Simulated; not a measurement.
**Bi2TeSe2 (Skippenite): the effect of target pressure**

Bi2TeSe2 (Skippenite):

```xyz
5
Lattice="2.0915 1.2075 9.7123 -2.0915 1.2075 9.7123 0.0000 -2.4151 9.7123" Properties=species:S:1:pos:R:3 pbc="T T T"
Bi    0.0000    0.0000   17.5387
Bi    0.0000    0.0000   11.5983
Te    0.0000    0.0000    0.0000
Se    0.0000    0.0000   22.9716
Se    0.0000    0.0000    6.1654
```

Alike in all runs:

| Item | Value |
| --- | --- |
| Program | unnamed code |
| Task | relaxation of cell and atoms |
| Functional | PBEsol |
| Potentials or basis | built-in PAW |
| Cutoff | 420 eV (not typed: the program's choice for these potentials) |
| k mesh | 7 × 7 × 7 |
| Occupations | fermi-dirac, width 0.05 eV |
| Spin | no spin polarisation |

Each run relaxes the cell or the atoms first.

| target pressure | relaxed volume (Å³/atom) | gap on the mesh (eV) |
| --- | --- | --- |
| 0 GPa | ? | ? |
| 2 GPa | 28.47 | 0.44 |
| 5 GPa | 27.11 | 0.42 |
| 10 GPa | 25.50 | 0.42 |
| 20 GPa | 23.26 | none |
| 30 GPa | 20.67 | none |

Task: What does the run with target pressure 0 GPa give?

Result: Relaxed volume 29.83 Å³/atom; gap on the mesh 0.50 eV.

Worked out: A parabola through the other rows of the relaxed volume, of slope -0.347 Å³/atom per GPa there, extrapolates to 28.94 Å³/atom, against the run's 29.83.

Caveats: the plane-wave basis is chosen anew once the cell has moved, so the energies of steps on either side of that aren't comparable; the PAW data sets come from PBE, with cores solved anew for the run's functional, which leaves a small shift of forces and pressure; odd divisions of the mesh miss points on the zone boundary, where band edges often lie, so the gap on the mesh can be too wide (some runs); spin-orbit coupling is left out, which as a rule narrows the gap of such compounds by several tenths of an eV (some runs); the volume moved by over 15 % (some runs); spin-orbit coupling is left out, which moves the levels of the heavy elements (some runs).

A k mesh can miss the band edges.

A gap of «none» marks a metal or a gap under the smearing width.

Timing: 6 timed runs behind this (PBEsol cell relaxation; inputs of 5 atoms) needed 36 to 96 s of wall time each (median 44 s), on 2 threads of Intel Xeon Platinum 8488C (Sapphire Rapids). Launch command: `dft run input.yaml --threads 2 --pin off --max-ram 5632MiB --backend cpu --events-out ev --progress --plain --runs-dir out`. The hosts were shared, and the program was a development build.
